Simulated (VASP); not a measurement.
Set up this calculation in VASP 6.6.1, as the native input.

| Quantity | Value |
| --- | --- |
| Task | single point |
| Functional | PBEsol |
| Potentials or basis | VASP PAW PBE potentials, release 64 (Ca_sv, Se) |
| Cutoff | 520 eV |
| k mesh | 6 × 6 × 6 |
| Occupations | gaussian, width 0.02 eV |
| Spin | no spin polarisation |
| Dipole correction | no |
| Further INCAR settings | ALGO = Normal; EDIFF = 1e-07; NBANDS = 15 |

The structure of CaSe lies in POSCAR:

```
CaSe
1.0
    0.0555390000      3.3407880000      3.2417880000
    3.3877140000      0.0086130000      3.2887140000
    3.3963270000      3.3963270000      0.0000000000
Ca Se
1 1
Direct
    0.0633846244     -0.0051616568     -0.0291114838
    0.6866153756      0.7551616568      0.7791114838
```

The cell comes from a database or a generator and needn't be the stable form of this composition.

The cell isn't the ideal one: strained and moved within a subgroup.

These files were run (other wordings do the same):

INCAR

```
SYSTEM = CaSe
PREC = Accurate
ENCUT = 520
EDIFF = 1E-7
ISMEAR = 0
SIGMA = 0.02
LREAL = .FALSE.
LASPH = .TRUE.
NELM = 100
ALGO = Normal
ISIF = 2
LWAVE = .FALSE.
LCHARG = .FALSE.
GGA = PS
NBANDS = 15
```

KPOINTS

```
regular mesh
0
G
  6 6 6
  0 0 0
```

Potentials or basis: VASP PAW PBE potentials, release 64 (Ca_sv, Se).

The run is started by

```console
$ cat potpaw_PBE.64/Ca_sv/POTCAR potpaw_PBE.64/Se/POTCAR > POTCAR
$ mpirun -np 1 vasp_std > vasp.out
```

It gave:

| Item | Value |
| --- | --- |
| Pressure | 2.7 GPa |
| Largest force | 4.123 eV/Å |
| Band gap on the k mesh | 2.56 eV, indirect (least direct gap 2.81 eV) |

Caveat: the PAW data sets were made with another functional, which shifts forces and pressure a little.

It took 110 s on 1 thread of Intel(R) Xeon(R) Platinum 8375C CPU @ 2.90GHz (Ice Lake), with other jobs on the host, peak memory 0.25 GiB.
